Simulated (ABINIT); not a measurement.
Here is an ABINIT 10.8.3 (patched build) calculation.

The input run.abi:

```
# Pseudopotentials
pp_dirpath "./"
pseudos "Yb.GGA_PBE-JTH.xml, Se.GGA_PBE-JTH.xml"

# Structure
acell 3*1.0 Angstrom
rprim
     0.0000000000     2.8938532480     2.8938532480
     2.8938532480     0.0000000000     2.8938532480
     2.8938532480     2.8938532480     0.0000000000
ntypat 2
znucl 70 34
natom 2
typat 1 2
xred
     0.0000000000     0.0000000000     0.0000000000
     0.5000000000     0.5000000000     0.5000000000
chkprim 0
chksymtnons 0
tolsym 1.0e-6

# Plane-wave basis
ecut 408.170794 eV
pawecutdg 30.0
pawxcdev 0

# k points
kptopt 1
ngkpt 6 6 6
nshiftk 1
shiftk 0.0 0.0 0.0

# Exchange and correlation
ixc -116133

# Bands and occupations
nband 23
occopt 3
tsmear 0.05 eV

# Spin
nsppol 2
spinat
     0.0000000000     0.0000000000     1.0000000000
     0.0000000000     0.0000000000     0.0000000000

# DFT+U
usepawu 4
lpawu 3 -1
upawu 6.0 0.0 eV
jpawu 0.7 0.0 eV

# SCF cycle
nstep 100
tolvrs 1.0e-9

# Output
iomode 3
prtwf 0
prteig 0
prtebands 0
prtden 1
prtvha 1
prtvclmb 1
prtpot 1
```

Potentials or basis: JTH PAW PBE v2.0.

Launch:

```sh
$ abinit run.abi > log 2>&1
```

Q: Predict the net moment.

A: 0.00 μB per cell.

Q: Predict the pressure.

A: 1.9 GPa.

Eigenvalues of the final occupation matrices:
```
  site  spin  trace                         eigenvalues
atom 1     1   6.86  0.98 0.98 0.98 0.98 0.98 0.98 0.98
atom 1     2   6.86  0.98 0.98 0.98 0.98 0.98 0.98 0.98
```

Caveat: Libxc's GGAs can fail where the two spin gradients oppose each other; the PAW data sets were made with another functional, which shifts forces and pressure a little; spin-orbit coupling is left out, which moves the levels of the heavy elements. The state reached can hang on the start; a lower one may exist.

Timing: a run of the PBEsol+U single point behind this (2 atoms in its input) took 98 s of wall time on one thread of Arm Neoverse V2. The host was shared with other jobs, which can slow a run.
